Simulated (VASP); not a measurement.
# MoSe2 in VASP: settings compared

The runs below take MoSe2 through relaxation of cell and atoms, with r2SCAN+rVV10, PBE+D3(BJ).

Program: VASP 6.6.1. These are calculated values, not measurements. Logs are shortened: lines on timing, memory, paths and dates and some standing lists are left out, and cuts for length are marked.

### 1 The slab as given

The cell holds a slab with vacuum, 3 atoms: a = 3.308 Å, b = 3.308 Å, c = 21.225 Å, α = 90.00°, β = 90.00°, γ = 120.00°.

### 2 Relaxation of cell and atoms, r2SCAN+rVV10

Input file INCAR:

```
ALGO = Normal ; BPARAM = 11.95
CPARAM = 0.0093 ; EDIFF = 1E-7
EDIFFG = -0.005 ; ENCUT = 600
IBRION = 2 ; ISIF = 3
ISMEAR = 0 ; IVDW_NL = 2
KPAR = 2 ; LASPH = True
LATTICE_CONSTRAINTS = .TRUE. .TRUE. .FALSE. ; LCHARG = False
LMIXTAU = True ; LREAL = False
LUSE_VDW = True ; LWAVE = False
METAGGA = R2SCAN ; NELM = 120
NSW = 90 ; PREC = Accurate
SIGMA = 0.03
```

Input file KPOINTS:

```
k-points
0
Gamma
  12 12 1
```

Input file POSCAR:

```
MoSe2                                   
1.0
    3.3075120812      0.0000000000      0.0000000000
   -1.6537560406      2.8643894881      0.0000000000
    0.0000000000      0.0000000000     21.2250000000
  Se              Mo            
     2     1
Direct
     0.3333333300000021    0.6666666699999979    0.4218084905550209
     0.3333333300000021    0.6666666699999979    0.5781915094449789
     0.6666666699999979    0.3333333300000021    0.5000000000000000
```

Potentials or basis: VASP PAW PBE potentials, release 64 (Se, Mo_sv).

On the command line:

```
$ cat potpaw_PBE.64/Se/POTCAR potpaw_PBE.64/Mo_sv/POTCAR > POTCAR
$ mpirun -np 2 vasp_std > vasp.out
```

OUTCAR:

```text
BPARAM = 11.95
   EDIFF = 1E-7
   EDIFFG = -0.005
   ENCUT = 600
   IBRION = 2
   ISIF = 3
   ISMEAR = 0
   IVDW_NL = 2
   LASPH = True
   LREAL = False
   METAGGA = R2SCAN
   NELM = 120
   NSW = 90
   PREC = Accurate

 ion  position               nearest neighbor table
   1  0.333  0.667  0.422-   3 2.53   3 2.53   3 2.53
   2  0.333  0.667  0.578-   3 2.53   3 2.53   3 2.53
   3  0.667  0.333  0.500-   1 2.53   2 2.53   1 2.53   2 2.53   1 2.53   2 2.53

  LATTYP: Found a hexagonal cell.
 ALAT       =     3.3075120812
 C/A-ratio  =     6.4172101202

  Lattice vectors:

 A1 = (   3.3075120812,   0.0000000000,   0.0000000000)
 A2 = (  -1.6537560406,   2.8643894881,   0.0000000000)
 A3 = (   0.0000000000,   0.0000000000,  21.2250000000)

Analysis of symmetry for initial positions (statically):
=====================================================================
 Subroutine PRICEL returns:
 Original cell was already a primitive cell.

 Routine SETGRP: Setting up the symmetry group for a
 hexagonal supercell.

 Subroutine GETGRP returns: Found 12 space group operations
 (whereof 12 operations were pure point group operations)
 out of a pool of 24 trial point group operations.

The static configuration has the point symmetry D_3h.

Analysis of symmetry for dynamics (positions and initial velocities):
=====================================================================
 Subroutine PRICEL returns:
 Original cell was already a primitive cell.

 Routine SETGRP: Setting up the symmetry group for a
 hexagonal supercell.

 Subroutine GETGRP returns: Found 12 space group operations
 (whereof 12 operations were pure point group operations)
 out of a pool of 24 trial point group operations.

The dynamic configuration has the point symmetry D_3h.

 Subroutine INISYM returns: Found 12 space group operations
 (whereof 12 operations are pure point group operations),
 and found     1 'primitive' translations

----------------------------------------------------------------------------------------

                                     Primitive cell

  volume of cell :     201.0857

  direct lattice vectors                    reciprocal lattice vectors
     3.307512081  0.000000000  0.000000000     0.302342055  0.174557267  0.000000000
    -1.653756041  2.864389488  0.000000000     0.000000000  0.349114534  0.000000000
     0.000000000  0.000000000 21.225000000     0.000000000  0.000000000  0.047114252

  length of vectors
     3.307512081  3.307512083 21.225000000     0.349114534  0.349114534  0.047114252

  position of ions in fractional coordinates (direct lattice)
     0.333333330  0.666666670  0.421808491
     0.333333330  0.666666670  0.578191509
     0.666666670  0.333333330  0.500000000

  ion indices of the primitive-cell ions
   primitive index   ion index
                 1           1
                 2           2
                 3           3

----------------------------------------------------------------------------------------

 KPOINTS: k-points

Automatic generation of k-mesh.
 Grid dimensions read from file:
 generate k-points for:   12   12    1

 Generating k-lattice:

  Cartesian coordinates                     Fractional coordinates (reciprocal lattice)
     0.025195171  0.014546439  0.000000000     0.083333333  0.000000000  0.000000000
     0.000000000  0.029092878  0.000000000     0.000000000  0.083333333  0.000000000
     0.000000000  0.000000000  0.047114252     0.000000000  0.000000000  1.000000000

  Length of vectors
     0.029092878  0.029092878  0.047114252

  Shift w.r.t. Gamma in fractional coordinates (k-lattice)
     0.000000000  0.000000000  0.000000000

 Subroutine IBZKPT returns following result:
 ===========================================

 Found     19 irreducible k-points:

 Following reciprocal coordinates:
            Coordinates               Weight
  0.000000  0.000000  0.000000      1.000000
  0.083333  0.000000  0.000000      6.000000
  0.166667  0.000000  0.000000      6.000000
  0.250000  0.000000  0.000000      6.000000
  0.333333  0.000000  0.000000      6.000000
  0.416667 -0.000000  0.000000      6.000000
[... 11 lines left out ...]
  0.333333  0.250000  0.000000     12.000000
  0.333333  0.333333  0.000000      2.000000
   k-points           NKPTS =     19   k-points in BZ     NKDIM =     19   number of bands    NBANDS=     17
   number of dos      NEDOS =    301   number of ions     NIONS =      3
   total plane-waves  NPLWV = 141120
   dimension x,y,z NGX =    28 NGY =   28 NGZ =  180
   dimension x,y,z NGXF=    56 NGYF=   56 NGZF=  360
   ions per type =               2   1
   NGX,Y,Z   is equivalent  to a cutoff of  14.07, 14.07, 14.10 a.u.
   NGXF,Y,Z  is equivalent  to a cutoff of  28.15, 28.15, 28.20 a.u.
 SYSTEM =  unknown system
   PREC   = accura    normal or accurate (medium, high low for compatibility)
   ISTART =      0    job   : 0-new  1-cont  2-samecut
   ICHARG =      2    charge: 1-file 2-atom 10-const
   ISPIN  =      1    spin polarized calculation?
   LNONCOLLINEAR =      F non collinear calculations
   LSORBIT =      F    spin-orbit coupling
   LASPH  =      T    aspherical Exc in radial PAW
   ENCUT  =  600.0 eV  44.10 Ry    6.64 a.u.   6.61  6.61 42.39*2*pi/ulx,y,z
   NELM   =    120;   NELMIN=  2; NELMDL= -5     # of ELM steps
   EDIFF  = 0.1E-06   stopping-criterion for ELM
   LREAL  =      F    real-space projection
   EDIFFG = -.5E-02   stopping-criterion for IOM
   NSW    =     90    number of steps for IOM
   IBRION =      2    ionic relax: 0-MD 1-quasi-New 2-CG
   NFREE  =      1    steps in history (QN), initial steepest desc. (CG)
   ISIF   =      3    stress and relaxation
   ISYM   =      2    0-nonsym 1-usesym 2-fastsym
   POTIM  = 0.5000    time-step for ionic-motion
   TEBEG  =    0.0;   TEEND  =   0.0 temperature during run
   PSTRESS=    0.0 pullay stress
   NELECT =      26.0000    total number of electrons
   NUPDOWN=      -1.0000    fix difference up-down
   EMIN   =  10.00;   EMAX   =-10.00  energy-range for DOS
   EFERMI =   0.00;   METHOD = LEGACY
   ISMEAR =     0;   SIGMA  =   0.03  broadening in eV -4-tet -1-fermi 0-gaus
   EFERMI_NEDOS =   21; number of points for ismear=-14 and -15
   IALGO  =     38    algorithm
   IMIX   =      4    mixing-type and parameters
     AMIX     =   0.40;   BMIX     =  1.00
     AMIX_MAG =   1.60;   BMIX_MAG =  1.00
  volume/ion in A,a.u.               =      67.03       452.33
  Fermi-wavevector in a.u.,A,eV,Ry     =   0.827826  1.564364  9.324009  0.685295
  Thomas-Fermi vector in A             =   1.940097
   LORBIT       =      0    0 simple, 1 ext, 2 COOP (PROOUT), +10 PAW based schemes
   METAGGA = R2SCAN    functional components
   LHFCALC =     F    Hartree Fock is set to
   AEXX    =    0.0000 exact exchange contribution
   IVDW_NL    =     2    kernel type
   BPARAM     =11.9500
   IVDW    =     0    specifies the selected vdW correction
   LEPSILON=     F    determine dielectric tensor
   LRPA    =     F    only Hartree local field effects (RPA)
 conjugate gradient relaxation of ions
 non-spin polarized calculation
 Gauss-broadening in eV      SIGMA  =   0.03
  energy-cutoff  :      600.00
  volume of cell :      201.09
 maximum number of plane-waves:      6781
 NGX is ok and might be reduce to    28
   NGX = 13   NGY = 13   NGZ = 85

--------------------------------------- Ionic step        1  -------------------------------------------

 number of electron      26.0000000 magnetization

 Free energy of the ion-electron system (eV)
  ---------------------------------------------------
  ext. energy  EPLUGINS =         0.00000000
  ---------------------------------------------------
  free energy    TOTEN  =       -56.21221289 eV

  energy without entropy =      -56.21221289  energy(sigma->0) =      -56.21221289

------------------------ aborting loop because EDIFF is reached ----------------------------------------

  FORCE on cell =-STRESS in cart. coord.  units (eV):
  Direction    XX          YY          ZZ          XY          YZ          ZX
  --------------------------------------------------------------------------------------
  -------------------------------------------------------------------------------------
  Total        0.1112391      0.1112391      0.1939404      0.0000000      0.0000000      0.0000000
  in kB        0.8863121      0.8863121      1.5452461      0.0000000      0.0000000      0.0000000
  external PRESSURE =       1.1059568 kB  Pullay stress =       0.0000000 kB
[... 92 lines left out ...]
  FREE ENERGIE OF THE ION-ELECTRON SYSTEM (eV)
  ---------------------------------------------------
  free  energy   TOTEN  =       -56.2165887254 eV

  energy  without entropy=      -56.2165887254  energy(sigma->0) =      -56.21658873

[... ionic steps 4 to 17 ...]

--------------------------------------- Ionic step       18  -------------------------------------------

 number of electron      26.0000000 magnetization

------------------------ aborting loop because EDIFF is reached ----------------------------------------

  FORCE on cell =-STRESS in cart. coord.  units (eV):
  Direction    XX          YY          ZZ          XY          YZ          ZX
  --------------------------------------------------------------------------------------
  -------------------------------------------------------------------------------------
  Total       -0.0007034     -0.0007034     -0.0410627      0.0000000      0.0000000      0.0000000
  in kB       -0.0056042     -0.0056042     -0.3271722      0.0000000      0.0000000      0.0000000
  external PRESSURE =      -0.1127936 kB  Pullay stress =       0.0000000 kB
[... 59 lines left out ...]
  energy  without entropy=      -56.2166434358  energy(sigma->0) =      -56.21664344

--------------------------------------- Ionic step       20  -------------------------------------------

 number of electron      26.0000000 magnetization

 Free energy of the ion-electron system (eV)
  ---------------------------------------------------
  ext. energy  EPLUGINS =         0.00000000
  ---------------------------------------------------
  free energy    TOTEN  =       -56.21664663 eV

  energy without entropy =      -56.21664663  energy(sigma->0) =      -56.21664663

 E-fermi :  -1.9219     XC(G=0):  -3.7939

 val. band max:       -2.1319198972   @ k =   0.3333   0.3333   0.0000
 cond. band min:      -0.5659726373   @ k =   0.3333   0.3333   0.0000
 fundamental gap:      1.5659472598
 Fermi energy:        -1.9219374505

 k-point     1 :       0.0000    0.0000    0.0000
  band No.  band energies     occupation
      1     -64.8985      2.00000
      2     -38.3231      2.00000
      3     -38.1523      2.00000
      4     -38.1523      2.00000
      5     -16.9654      2.00000
      6     -15.8649      2.00000
[... 9 lines left out ...]
     16       1.1371      0.00000
     17       1.1371      0.00000
[... 388 lines left out ...]
  FREE ENERGIE OF THE ION-ELECTRON SYSTEM (eV)
  ---------------------------------------------------
  free  energy   TOTEN  =       -56.2166466272 eV

  energy  without entropy=      -56.2166466272  energy(sigma->0) =      -56.21664663

 reached required accuracy - stopping structural energy minimisation
```

Wall time 1.5 h (2 MPI ranks of Intel Xeon 6975P-C (Granite Rapids), shared host); peak memory 0.97 GiB.

Results:

| Item | Value |
| --- | --- |
| Free energy | -56.2166 eV |
| Relaxed volume | 67.04 Å³/atom |
| Relaxed cell | a = 3.308 Å, b = 3.308 Å, c = 21.225 Å, α = 90.00°, β = 90.00°, γ = 120.00° |
| Space group after relaxing (to 0.05 Å) | P-6m2 (No. 187) |
| Energy gained by relaxing | 1.5 meV/atom |
| Ionic steps | 20 |
| Largest force after relaxing | 0.004 eV/Å |
| Band gap on the k mesh | 1.57 eV, direct |

Forces on the atoms (eV/Å):
```
Se   0.000  0.000  0.004
Se   0.000  0.000 -0.004
Mo   0.000  0.000  0.000
```

The path:
| step | energy change (eV) | largest force (eV/Å) | pressure (GPa) | volume (Å³) |
| --- | --- | --- | --- | --- |
| 1 | 0.0000 | 0.0168 | 0.11 | 201.09 |
| 2 | -0.0040 | 0.0563 | -0.17 | 201.81 |
| 3 | -0.0044 | 0.0241 | -0.06 | 201.33 |
| 4 | -0.0044 | 0.0174 | -0.04 | 201.23 |
| 5 | -0.0044 | 0.0125 | -0.03 | 201.16 |
| 6 | -0.0044 | 0.0101 | -0.02 | 201.12 |
| 7 | -0.0044 | 0.0089 | -0.02 | 201.10 |
| 8 | -0.0044 | 0.0083 | -0.01 | 201.09 |
| 9 | -0.0044 | 0.0081 | -0.01 | 201.09 |
| 10 | -0.0044 | 0.0079 | -0.01 | 201.09 |
| 11 | -0.0044 | 0.0078 | -0.01 | 201.09 |
| 12 | -0.0044 | 0.0077 | -0.01 | 201.09 |
| 13 | -0.0044 | 0.0077 | -0.01 | 201.09 |
| 14 | -0.0044 | 0.0077 | -0.01 | 201.09 |
| 15 | -0.0044 | 0.0077 | -0.01 | 201.09 |
| 16 | -0.0044 | 0.0077 | -0.01 | 201.09 |
| 17 | -0.0044 | 0.0077 | -0.01 | 201.09 |
| 18 | -0.0044 | 0.0077 | -0.01 | 201.09 |
| 19 | -0.0044 | 0.0077 | -0.01 | 201.09 |
| 20 | -0.0044 | 0.0043 | -0.01 | 201.11 |

Final structure:
```
CELL_PARAMETERS angstrom
3.30771 0.00000 0.00000
-1.65386 2.86456 0.00000
0.00000 0.00000 21.22500
ATOMIC_POSITIONS crystal
Se 0.33333 0.66667 0.42182
Se 0.33333 0.66667 0.57818
Mo 0.66667 0.33333 0.50000
```

Levels at points of the mesh, in eV from the valence-band top:
```tsv
k point	band 11	band 12	band 13	band 14	band 15	band 16
(0.00, 0.00, 0.00)	-1.26	-1.26	-0.23	3.02	3.02	3.27
(0.50, 0.00, 0.00)	-2.00	-0.78	-0.72	2.03	2.47	3.85
```

Caveat: the PAW data sets were made with another functional, which shifts forces and pressure a little.

### 3 Relaxation of cell and atoms, PBE+D3(BJ)

This run uses another cell than the first one, of 66.24 Å³/atom, 0.988 times its volume.

Input file INCAR:

```
PREC = Accurate
ENCUT = 600
EDIFF = 1E-6
ISMEAR = 0
SIGMA = 0.03
LREAL = False
LASPH = True
NELM = 80
ALGO = Normal
ISIF = 3
LWAVE = False
LCHARG = False
GGA = PE
IVDW = 12
IBRION = 2
NSW = 90
EDIFFG = -0.01
LATTICE_CONSTRAINTS = .TRUE. .TRUE. .FALSE.
```

Input file KPOINTS:

```
regular mesh
0
Gamma
  12 12 1
```

Input file POSCAR:

```
MoSe2
1.0
    3.2880000000      0.0000000000      0.0000000000
   -1.6440000000      2.8474915300      0.0000000000
    0.0000000000      0.0000000000     21.2250000000
Se Mo
2 1
Direct
    0.3333333300      0.6666666700      0.4240282700
    0.3333333300      0.6666666700      0.5759717300
    0.6666666700      0.3333333300      0.5000000000
```

Potentials or basis: VASP PAW PBE potentials, release 64 (Se, Mo_sv).

On the command line:

```
$ cat potpaw_PBE.64/Se/POTCAR potpaw_PBE.64/Mo_sv/POTCAR > POTCAR
$ mpirun -np 1 vasp_std > vasp.out
```

OUTCAR:

```text
PREC = Accurate
   ENCUT = 600
   EDIFF = 1E-6
   ISMEAR = 0
   LREAL = False
   LASPH = True
   NELM = 80
   ISIF = 3
   GGA = PE
   IVDW = 12
   IBRION = 2
   NSW = 90
   EDIFFG = -0.01
 IVDW          = 12

 ion  position               nearest neighbor table
   1  0.333  0.667  0.424-   3 2.49   3 2.49   3 2.49
   2  0.333  0.667  0.576-   3 2.49   3 2.49   3 2.49
   3  0.667  0.333  0.500-   1 2.49   2 2.49   1 2.49   2 2.49   1 2.49   2 2.49

  LATTYP: Found a hexagonal cell.
 ALAT       =     3.2880000000
 C/A-ratio  =     6.4552919708

  Lattice vectors:

 A1 = (   3.2880000000,   0.0000000000,   0.0000000000)
 A2 = (  -1.6440000000,   2.8474915300,   0.0000000000)
[... 167 lines left out ...]

 Free energy of the ion-electron system (eV)
  ---------------------------------------------------
  ext. energy  EPLUGINS =         0.00000000
  ---------------------------------------------------
  free energy    TOTEN  =       -19.89766028 eV

  energy without entropy =      -19.89766028  energy(sigma->0) =      -19.89766028

------------------------ aborting loop because EDIFF is reached ----------------------------------------

 Edisp (eV)   -1.05376

 E8    (eV) :    -0.4845
[... 319 lines left out ...]
--------------------------------------- Ionic step        9  -------------------------------------------

 number of electron      26.0000001 magnetization

 Free energy of the ion-electron system (eV)
  ---------------------------------------------------
  ext. energy  EPLUGINS =         0.00000000
  ---------------------------------------------------
  free energy    TOTEN  =       -19.97834993 eV

  energy without entropy =      -19.97834993  energy(sigma->0) =      -19.97834993

 E-fermi :  -1.6914     XC(G=0):  -3.7745

 val. band max:       -1.8155792879   @ k =   0.3333   0.3333   0.0000
 cond. band min:      -0.2639781765   @ k =   0.3333   0.3333   0.0000
 fundamental gap:      1.5516011114
 Fermi energy:        -1.6914099712

 k-point     1 :       0.0000    0.0000    0.0000
  band No.  band energies     occupation
      1     -62.6332      2.00000
      2     -36.8003      2.00000
      3     -36.6051      2.00000
      4     -36.6051      2.00000
      5     -16.0919      2.00000
      6     -15.0921      2.00000
[... 403 lines left out ...]
  FREE ENERGIE OF THE ION-ELECTRON SYSTEM (eV)
  ---------------------------------------------------
  free  energy   TOTEN  =       -21.0197886787 eV

  energy  without entropy=      -21.0197886787  energy(sigma->0) =      -21.01978868

 reached required accuracy - stopping structural energy minimisation
```

It took 6.9 min on 1 thread of Intel Xeon Platinum 8259CL at 2.50GHz (Skylake/Cascade Lake), shared host; peak memory 0.45 GiB.

What came out:

```yaml
Free_energy: -21.0198 eV
Relaxed_volume: 66.09 Å³/atom
Relaxed_cell: a = 3.284 Å, b = 3.284 Å, c = 21.225 Å, α = 90.00°, β = 90.00°, γ = 120.00°
Space_group_after_relaxing_to_0.05_Å: P-6m2 (No. 187)
Energy_gained_by_relaxing: 22.8 meV/atom
Ionic_steps: 9
Largest_force_after_relaxing: 0.005 eV/Å
Band_gap_on_the_k_mesh: 1.55 eV, direct
Dispersion_energy_per_atom: -0.347 eV
```

Forces on the atoms (eV/Å):
```
Se   0.000  0.000 -0.005
Se   0.000  0.000  0.005
Mo   0.000  0.000  0.000
```

Step by step:
```tsv
step	energy change (eV)	largest force (eV/Å)	pressure (GPa)	volume (Å³)
1	0.0000	1.1216	1.62	198.72
2	-0.0310	0.2167	-1.16	206.55
3	-0.0500	0.2691	-0.17	203.47
4	-0.0659	0.1039	-0.05	200.03
5	-0.0684	0.0066	0.03	197.96
6	-0.0684	0.0127	0.02	198.09
7	-0.0684	0.0176	0.02	198.19
8	-0.0684	0.0013	-0.03	198.30
9	-0.0684	0.0048	-0.02	198.26
```

Final structure:
```
Se Mo
1.0
     3.28423    0.00000    0.00000
    -1.64212    2.84423    0.00000
     0.00000    0.00000   21.22500
Se Mo
2 1
Direct
  0.33333 0.66667 0.42103
  0.33333 0.66667 0.57897
  0.66667 0.33333 0.50000
```
